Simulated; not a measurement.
# HfS2 (P-3m1) in the unnamed code: relaxation of cell and atoms with HSE06

Aim: the relaxation of cell and atoms of HfS2 with HSE06.

All numbers are computed with the unnamed code; they aren't measurements. Logs are shortened: lines on timing, memory, paths and dates and some standing lists are left out, and cuts for length are marked.

## Step 1: The structure

It takes space group P-3m1 (No. 164, trigonal). Conventional cell: a = 3.640 Å, b = 3.640 Å, c = 6.056 Å, α = 90.00°, β = 90.00°, γ = 120.00°. Hf (site symmetry -3m) is surrounded by 6 S at 2.54 Å. S (site symmetry 3m) is surrounded by 3 Hf at 2.54 Å.

The cell is a database's computed one.

## Step 2: Relaxation of cell and atoms, HSE06

The input, input:

```
crystal:
  lattice:
    - [3.63966418, 0.0, 0.0]
    - [-1.81983209, 3.1520416411, 0.0]
    - [0.0, 0.0, 6.05556247]
  atoms:
    - { symbol: Hf, position: [0.0, 0.0, 0.0] }
    - { symbol: S, position: [0.3333333333, 0.6666666667, 0.23604795] }
    - { symbol: S, position: [0.6666666667, 0.3333333333, 0.76395205] }
hamiltonian:
  xc: hse06
  pseudopotentials: { kind: paw }
kpoints:
  mp_grid: { grid: [6, 6, 4] }
scf:
  occupations: { method: fermi_dirac, width: 0.05 }
output:
  forces: true
  stress: true
  eigenvalues: true
  write_density: true
  write_potential: true
  elf: true
  volumetric_format: npy
relax:
  f_tol: 0.01
  max_steps: 40
  cell: { stress_tol: 0.05 }
```

Potentials or basis: unnamed-code PAW.

The log of the run:

```text
GPUs: using 1 of 1 available (devices: 1).
Engine: dft, x86_64-unknown-linux-gnu
Pseudopotentials: kind: paw
Pseudopotential: Hf, paw, valence charge 26, recommended cutoff 420 eV (normal), Hf.paw
Pseudopotential: S, paw, valence charge 6, recommended cutoff 420 eV (normal), S.paw
Functional definition: HSE06
  parameter a = 0.25
  parameter omega = 0.11/bohr
  exchange = pbe_x - a*pbe_x_sr(omega) + a*exact_x_sr(omega)
  correlation = pbe_c
device memory: the entry about to start is reckoned to put 0.7 GiB on a device that reports 66.4 GiB free (of which the cap on the GPU budget leaves the run 18.0 GiB)
GPU FFT provider: cuFFT
GPU libraries: cuBLAS 13.8.2, cuFFT 12.4.0, cuSOLVER 12.3.4
Crystal: 3 atoms, lattice volume = 69.472 Å³
Basis set: ecut = 420 eV, 1317 PW (Γ), exchange–correlation on 50×50×90 points (8 copies of the dense FFT grid, shifted against one another)
Bands: 23, of which v1, the nominal top of the filled ones, is band 19 counted from 1 (18 counted from 0)
Symmetry: 12 space group operations
Space group: P-3m1 (ITA 164), of the structure as read, at distance tolerance 4.1e-5 Å
k-points: 24 of 144
Non-local potential: Hf, projectors of the file, l = 0: 3, l = 1: 2, l = 2: 2, l = 3: 3
Non-local potential: S, projectors of the file, l = 0: 2, l = 1: 2, l = 2: 2
PAW form: soft (Blöchl's): semilocal exchange-correlation on the pseudo side does not see the compensation charge
PAW frozen core: Hf, regenerated for the run's functional, and the local potential with it (the file was generated under x = pbe(κ = 0.804, μ = 0.2195149727645171), c = pbe(β = 0.06672455060314922))
PAW frozen core: S, regenerated for the run's functional, and the local potential with it (the file was generated under x = pbe(κ = 0.804, μ = 0.2195149727645171), c = pbe(β = 0.06672455060314922))
PAW one-centre angular grid: Hf, 590 points (default); XC on 64 Gauss nodes
PAW one-centre angular grid: S, 110 points (default); XC on 64 Gauss nodes
Initial density: superposition of atomic densities (neutral atoms: chi_scale 0, normalization atom), corrected by the library's trained network
Initial wavefunctions: pseudopotential atomic-orbital guess
GPU buffer pool allocated for 28125 grid points (all kernels)
GPU transforms: local potential and band sums: pruned to the plane-wave sphere, on 25×25×45
Functional: x = pbe(κ = 0.804, μ = 0.2195149727645171), c = pbe(β = 0.06672455060314922), warm-up for x = pbe(κ = 0.804, μ = 0.2195149727645171) + 0.25 (exact − pbe) at short range (hse, ω = 0.20786987370883472 Å⁻¹), c = pbe(β = 0.06672455060314922); HSE06 as pw.x's `hse` composes it (authors' and Libxc's form: `xc: wpbeh`)
SCF iter   1: F=—  HF=-17530.174530 eV  |F-HF|=—  |Δ(HF+E_count)|=         —  Δρ=1.64e-3  dr2=1.48e-3  ethr=1.77e-3  ⟨swp⟩=5.9  Hψ=2237  notcnv=0
preconditioner: auto → none  [insulator: Δε(μ)=1.196 eV  Ē_g=11.766 eV  σ=0.050 eV  W_gap=1.00  n_scr=22 (ndim 8)  ℏωp=24.4 eV  f_vac=0.109  D(μ)=0.00/eV (n_scr^D=0)]
SCF iter   2: F=—  HF=-17530.175094 eV  |F-HF|=—  |Δ(HF+E_count)|=   5.64e-4  Δρ=9.47e-4  dr2=1.37e-3  ethr=3.89e-6  ⟨swp⟩=5.0  Hψ=2086  notcnv=0  defer=2
SCF iter   3: F=—  HF=-17530.174833 eV  |F-HF|=—  |Δ(HF+E_count)|=   2.61e-4  Δρ=5.88e-4  dr2=1.50e-4  ethr=3.61e-6  ⟨swp⟩=3.9  Hψ=1175  notcnv=0  defer=1
SCF iter   4: F=—  HF=-17530.175027 eV  |F-HF|=—  |Δ(HF+E_count)|=   1.94e-4  Δρ=2.44e-4  dr2=3.46e-5  ethr=3.96e-7  ⟨swp⟩=3.6  Hψ=1353  notcnv=0  defer=1
iter 5 solved again at ethr=7.56e-9 eV; its pass at ethr=9.12e-8 eV (dr2=2.87e-6 eV) is discarded
SCF iter   5: F=—  HF=-17530.175055 eV  |F-HF|=—  |Δ(HF+E_count)|=   2.77e-5  Δρ=6.87e-5  dr2=2.84e-6  ethr=7.56e-9  ⟨swp⟩=2.2  Hψ=2334  notcnv=0
SCF iter   6: F=—  HF=-17530.175056 eV  |F-HF|=—  |Δ(HF+E_count)|=   1.28e-6  Δρ=3.35e-5  dr2=9.69e-7  ethr=7.49e-9  ⟨swp⟩=4.0  Hψ=1552  notcnv=0
SCF iter   7: F=—  HF=-17530.175056 eV  |F-HF|=—  |Δ(HF+E_count)|=   3.14e-7  Δρ=1.41e-5  dr2=1.70e-7  ethr=2.55e-9  ⟨swp⟩=3.0  Hψ=1129  notcnv=0
SCF iter   8: F=—  HF=-17530.175056 eV  |F-HF|=—  |Δ(HF+E_count)|=   5.75e-8  Δρ=1.72e-6  dr2=2.45e-9  ethr=4.47e-10  ⟨swp⟩=3.4  Hψ=1463  notcnv=0
SCF iter   9: F=—  HF=-17530.175056 eV  |F-HF|=—  |Δ(HF+E_count)|=  1.09e-11  Δρ=6.70e-7  dr2=4.63e-10  ethr=6.45e-12  ⟨swp⟩=3.6  Hψ=1218  notcnv=0
SCF iter  10: F=-17530.175056 eV  HF=-17530.175056 eV  |F-HF|=2.18e-11  |Δ(HF+E_count)|=  5.09e-11  Δρ=9.89e-8  dr2=1.40e-11  ethr=1.22e-12  ⟨swp⟩=3.9  Hψ=1337  notcnv=0
[... 425 lines left out ...]
SCF iter   2: F=—  HF=-17531.790550 eV  |F-HF|=—  |Δ(HF+E_count)|=   2.62e-3  Δρ=1.53e-3  dr2=8.17e-3  ethr=3.47e-5  ⟨swp⟩=4.2  Hψ=1582  notcnv=0
iter 3 solved again at ethr=2.51e-7 eV; its pass at ethr=1.80e-5 eV (dr2=9.53e-5 eV) is discarded
SCF iter   3: F=—  HF=-17531.788770 eV  |F-HF|=—  |Δ(HF+E_count)|=   1.78e-3  Δρ=3.54e-4  dr2=6.25e-3  ethr=2.51e-7  ⟨swp⟩=3.9  Hψ=2500  notcnv=0
SCF iter   4: F=—  HF=-17531.890841 eV  |F-HF|=—  |Δ(HF+E_count)|=   1.02e-1  Δρ=1.56e-3  dr2=6.11e-3  ethr=2.51e-7  ⟨swp⟩=5.7  Hψ=2424  notcnv=0
SCF iter   5: F=—  HF=-17531.888656 eV  |F-HF|=—  |Δ(HF+E_count)|=   2.18e-3  Δρ=2.95e-4  dr2=7.82e-5  ethr=2.51e-7  ⟨swp⟩=5.2  Hψ=1866  notcnv=0
[... 177 lines left out ...]
SCF 38 converged in 7 iterations: F = -17531.890627 eV  dr2 = 1.32e-11
  Residual-converged pass: ⟨swp⟩=5.0  Hψ=1928  notcnv=0  max |occ|·‖R‖ = 9.8e-9 eV (tolerance 1.0e-8 eV)  dr2=1.29e-11  dr2_onsite=4.47e-13  max |Δocc| = 2.6e-15
hybrid outer 1: dexx = +4.493e-7 eV, tail = 6.38e-8 eV
GPU FFT provider: cuFFT
GPU libraries: cuBLAS 13.8.2, cuFFT 12.4.0, cuSOLVER 12.3.4
GPU buffer pool allocated for 28125 grid points (all kernels)
GPU transforms: local potential and band sums: pruned to the plane-wave sphere, on 25×25×45
Exchange kernel: α = 0.2500, screened, ω = 0.2079 Å⁻¹, Wigner–Seitz truncation, v(0) = 1046.3955 eV·Å³, q-mesh 6×6×4, nearest image of the exchange supercell L = 21.91 Å, pair-density grid 18×18×30, without the augmentation charges, whose exchange is taken in its separable form by FFT convolution over the k-point mesh (sized by the pseudopotential files, 24×24×45 at the most), smooth part of the exact exchange by density-matrix convolution in up to 4.65 GiB of GPU memory as planned if the GPU has room (build and FFT work areas not counted)
Frozen-core exchange: fock
SCF iter   1: F=—  HF=-17531.890627 eV  |F-HF|=—  |Δ(HF+E_count)|=         —  Δρ=1.10e-6  dr2=1.95e-10  ethr=8.40e-10  ⟨swp⟩=10.7  Hψ=1621  notcnv=0
preconditioner: auto → none  [insulator: Δε(μ)=2.127 eV  Ē_g=14.522 eV  σ=0.050 eV  W_gap=1.00  n_scr=22 (ndim 8)  ℏωp=23.2 eV  f_vac=0.202  D(μ)=0.00/eV (n_scr^D=0)]
SCF iter   2: F=-17531.890627 eV  HF=-17531.890627 eV  |F-HF|=2.91e-11  |Δ(HF+E_count)|=  6.55e-11  Δρ=1.96e-7  dr2=1.23e-11  ethr=1.00e-12  ⟨swp⟩=3.1  Hψ=1308  notcnv=0
SCF 39 converged in 2 iterations: F = -17531.890627 eV  dr2 = 1.23e-11
  Residual-converged pass: ⟨swp⟩=5.0  Hψ=2042  notcnv=0  max |occ|·‖R‖ = 9.3e-9 eV (tolerance 1.0e-8 eV)  dr2=1.24e-11  dr2_onsite=6.33e-12  max |Δocc| = 9.4e-20
hybrid outer 2: dexx = +8.390e-11 eV, tail = 7.73e-11 eV, Δε = 4.14e-5 eV (about 4.72e-6 eV left of the loop's levels), ΔF = 5.36e-5 eV/Å (tail 2.14e-4)
relax step  11: F+E_penalty+E_count = -17531.89062720 eV  Δ(F+E_penalty+E_count) = -4.288e-4 eV  max|allowed force component| = 6.285e-4 eV/Å  Δτ_max = 0.0000 Å  P = -0.001 GPa  Ω = 77.067 Å³  stress off target by 1.69e-3 GPa  SCF on the basis re-selected at this cell (its energy is not comparable with the rows above)  (9 SCF iters)
basis re-selected at this cell: Δ(F+E_penalty+E_count) = -4.288e-4 eV, ΔP = -0.001 GPa vs the last step (what re-selecting the basis moved, of the pressure what is left beyond the Pulay correction that the steps carried, after the strain that the cell walked since its last selection, with what the two solves' SCF thresholds leave and, on support functions, any second-order correction that the steps lacked; it is no measure of the basis error at this ecutwfc). This SCF's stress stands 1.69e-3 GPa from its target on what of the cell is left free (relax.cell.stress_tol is 5.00e-2 GPa) and its largest allowed force component is 6.28e-4 eV/Å (relax.f_tol is 1.00e-2 eV/Å): within both
hybrid SCF converged: 2 outer / 9 inner (+0 warm-up), last move |dexx| = 8.39e-11 eV, tail = 7.73e-11 eV
Stability not checked: this state was not tested for a lower state beside it, because the functional holds exact exchange (a hybrid, or Hartree-Fock), whose exchange loop this test does not read (fock_operator; see scf.lower_state_search)
Free energy (F): -17531.890627 eV
Frozen-core exchange: fock
Harris-Foulkes:  -17531.890627 eV  (|F-HF|=2.91e-11)
Internal energy: -17531.890627 eV  (E = F + TS)
E sigma→0 (E₀):  -17531.890627 eV
Fermi energy:    7.410777 eV
--- Per-component energies (eV) ---
  E_band       = -377.431813
  E_kinetic    = 628.995186
  E_local      = -9340.096967  (includes V_loc(G=0)·N_el)
  E_nonlocal   = -1202.209250
  E_hartree    = 4313.169323
  E_xc         = -391.794667
  E_vxc        = -349.305316  (∫ρ·V_xc dr)
  E_exx        = -137.745264  (= α·E_x^exact, valence–valence)
  E_paw        = -8078.561086  (= ΣΔE_a)
  E_vpaw       = 1534.336527  (= ΣTr[D̂ρ^β])
  E_aug_tail   = 0.000002  (compensation charges beyond the density's cutoff)
  E_ewald      = -3324.613229
  E_core_change = 0.965325  (= ΣΔE_core)
  E_smearing   = -0.000000  (= −TS)
  E_closure    = 0.000000  (closes the sum)
  Σ components = -17531.890627   (vs F -17531.890627, Δ=0.00e0)
--- Forces (eV/Å), atoms counted from 1 ---
  atom   1  Hf     0.00000000     0.00000000     0.00000000
  atom   2  S      0.00000000     0.00000000    -0.00062848
  atom   3  S      0.00000000     0.00000000     0.00062848
  max |Σ_I F_I| component: 2.76e-25 eV/Å
--- Stress (GPa, compression-positive) ---
       -0.001694      -0.000000      -0.000000
        0.000000      -0.001694      -0.000000
       -0.000000      -0.000000       0.001604
  P = ⅓ Tr σ = -0.0006 GPa (-0.006 kbar)
--- Band table (eV; the first three rows and the last of 24) ---
  k-point 0: bands = ["-58.8167", "-26.1089", "-25.9747", "-25.9747", "-8.8051", "-8.7724", "-8.7542", "-8.7542", "-8.7489", "-8.7489", "-8.7345", "-7.8448", "-6.1445", "1.7270", "3.3992", "3.3992", "5.9190", "6.3432", "6.3432", "9.3731", "9.3731", "10.1447", "12.6692"]
  k-point 1: bands = ["-58.8167", "-26.1089", "-25.9747", "-25.9747", "-8.8054", "-8.7724", "-8.7542", "-8.7542", "-8.7489", "-8.7489", "-8.7345", "-7.8199", "-6.1908", "1.9300", "3.4028", "3.4028", "5.4870", "6.3307", "6.3307", "9.3684", "9.3684", "10.2898", "13.1935"]
  k-point 2: bands = ["-58.8167", "-26.1089", "-25.9747", "-25.9747", "-8.8058", "-8.7724", "-8.7542", "-8.7542", "-8.7489", "-8.7489", "-8.7345", "-7.7938", "-6.2380", "2.1717", "3.4064", "3.4064", "5.0507", "6.3183", "6.3183", "9.3638", "9.3638", "10.3862", "13.2855"]
  k-point 23: bands = ["-58.8084", "-26.1334", "-26.1334", "-26.0605", "-8.7643", "-8.7643", "-8.7638", "-8.7559", "-8.7558", "-8.7558", "-8.7410", "-6.2004", "-6.2004", "2.2951", "2.5553", "2.5553", "4.3050", "4.3972", "4.3972", "10.1763", "11.0026", "11.0026", "13.5302"]
--- Relaxed structure (9 steps of the walk, 9 accepted, 2 SCFs on fresh bases) ---
  F+E_penalty+E_count = -17531.89062720 eV   max|allowed force component| = 6.285e-4 eV/Å   (the final SCF, on the basis selected at the relaxed cell)
  cell:  # Å, volume = 77.0671 Å³
    - [3.6514629949492683, -1.5005433821989318e-32, 2.839797579771829e-17]
    - [-1.8257314974746341, 3.162259714604876, -1.4198987898859138e-17]
    - [4.724768768784947e-17, 5.295729944130721e-33, 6.674285966819543]
  atoms:
    - { symbol: Hf, position: [1.1519808182367224e-33, -1.4315250262295739e-34, 1.2257911681641806e-35] }
    - { symbol: S, position: [0.3333333333333332, 0.6666666666666664, 0.21453453653327775] }
    - { symbol: S, position: [0.6666666666666666, 0.3333333333333332, 0.7854654634667221] }
```

It took 4.4 min on 1 × NVIDIA H100 80GB HBM3 with 2 threads of AMD EPYC 7R13 (Zen 3), shared host; peak memory 2.8 GiB.

Results:

- Free energy: -17531.8906 eV
- Relaxed volume: 25.69 Å³/atom
- Relaxed cell: a = 3.651 Å, b = 3.651 Å, c = 6.674 Å, α = 90.00°, β = 90.00°, γ = 120.00°
- Space group after relaxing (to 0.05 Å): P-3m1 (No. 164)
- Energy gained by relaxing: 5.1 meV/atom
- Ionic steps: 11
- Pressure after relaxing: 0.0 GPa
- Band gap on the k mesh: 2.13 eV, indirect (least direct gap 3.03 eV)

Step by step:
| step | energy change (eV) | largest force (eV/Å) | volume (Å³) |
| --- | --- | --- | --- |
| 1 | 0.0000 | 0.0472 | 69.47 |
| 2 | -0.0063 | 0.0368 | 72.29 |
| 3 | -0.0109 | 0.0240 | 73.13 |
| 4 | -0.0125 | 0.0176 | 74.46 |
| 5 | -0.0127 | 0.0051 | 75.18 |
| 6 | -0.0126 | 0.0007 | 75.51 |
| 7 | -0.0150 | 0.0003 | 75.51 |
| 8 | -0.0151 | 0.0037 | 76.38 |
| 9 | -0.0150 | 0.0011 | 76.93 |
| 10 | -0.0150 | 0.0004 | 77.07 |
| 11 | -0.0154 | 0.0006 | 77.07 |

Final structure:
```cif
data_structure
_symmetry_space_group_name_H-M 'P 1'
_symmetry_Int_Tables_number 1
_cell_length_a 3.6515
_cell_length_b 3.6515
_cell_length_c 6.6743
_cell_angle_alpha 90.000
_cell_angle_beta 90.000
_cell_angle_gamma 120.000
_cell_volume 77.07
loop_
_atom_site_label
_atom_site_type_symbol
_atom_site_fract_x
_atom_site_fract_y
_atom_site_fract_z
_atom_site_occupancy
Hf1 Hf 0.00000 0.00000 0.00000 1
S1 S 0.33333 0.66667 0.21453 1
S2 S 0.66667 0.33333 0.78547 1
```

Levels at points of the mesh, in eV from the valence-band top:
| k point | band 17 | band 18 | band 19 | band 20 | band 21 | band 22 |
| --- | --- | --- | --- | --- | --- | --- |
| (0.00, 0.00, 0.00) | -0.42 | 0.00 | 0.00 | 3.03 | 3.03 | 3.80 |
| (0.00, 0.00, -0.50) | -1.29 | -0.02 | -0.02 | 3.02 | 3.02 | 4.04 |
| (0.00, -0.50, 0.00) | -2.44 | -1.58 | -1.25 | 2.23 | 5.26 | 5.27 |
| (0.00, -0.50, -0.50) | -2.42 | -1.20 | -1.19 | 2.13 | 5.26 | 5.29 |

Caveat: the plane-wave basis is chosen anew once the cell has moved, so the energies of steps on either side of that aren't comparable; spin-orbit coupling is left out, which moves the levels of the heavy elements; this functional lacks dispersion, which binds the layers, so the pressure and a relaxed spacing across them are unreliable; the PAW data sets come from PBE, with cores solved anew for the run's functional, which leaves a small shift of forces and pressure. A k mesh can miss the band edges.
